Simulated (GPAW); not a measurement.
The system is MnPt3.

```
Pt Mn
1.0
     3.90000    0.00000    0.00000
     0.00000    3.90000    0.00000
     0.00000    0.00000    3.90000
Pt Mn
3 1
Direct
  0.50000 0.50000 0.00000
  0.50000 0.00000 0.50000
  0.00000 0.50000 0.50000
  0.00000 0.00000 0.00000
```

Base run:

| Quantity | Value |
| --- | --- |
| Program | GPAW 26.7.0 |
| Functional | PBE |
| Potentials or basis | GPAW PAW data sets (gpaw-data 1.2.1) |
| Cutoff | 600 eV |
| Basis | pw |
| k mesh | 7 × 7 × 7 |
| Occupations | fermi-dirac, width 0.05 eV |
| Spin | collinear spin, ferromagnetic start |
| Starting moments | [0.0, 0.0, 0.0, 4.0] μB |
| Hubbard terms | Pt d U = 6 eV |

Its results: band gap on the k mesh none (metal or under the smearing width); pressure 2.1 GPa; net moment 5.44 μB per cell; site moments Pt +0.56; Mn +3.82 μB.

Task: After a change of settings the same cell gave: band gap on the k mesh none (metal or under the smearing width); pressure 3.0 GPa; net moment 4.62 μB per cell; site moments Pt +0.29; Mn +3.69 μB. Which change was it?
A. hubbard terms from Pt d U = 6 eV to Pt d U = 5 eV
B. hubbard terms from Pt d U = 6 eV to none
C. hubbard terms from Pt d U = 6 eV to Pt d U = 2 eV

Result: C.

Caveats: the U is typed as a test and isn't derived for this compound.

Wall time of the runs with 4 atoms in the input: PBE single point, 1.9 min; PBE+U single point (7 runs), 1.9 to 2.4 min each. They ran on one thread of Arm Neoverse V2. This isn't a like-for-like benchmark. The hosts were shared with other jobs.
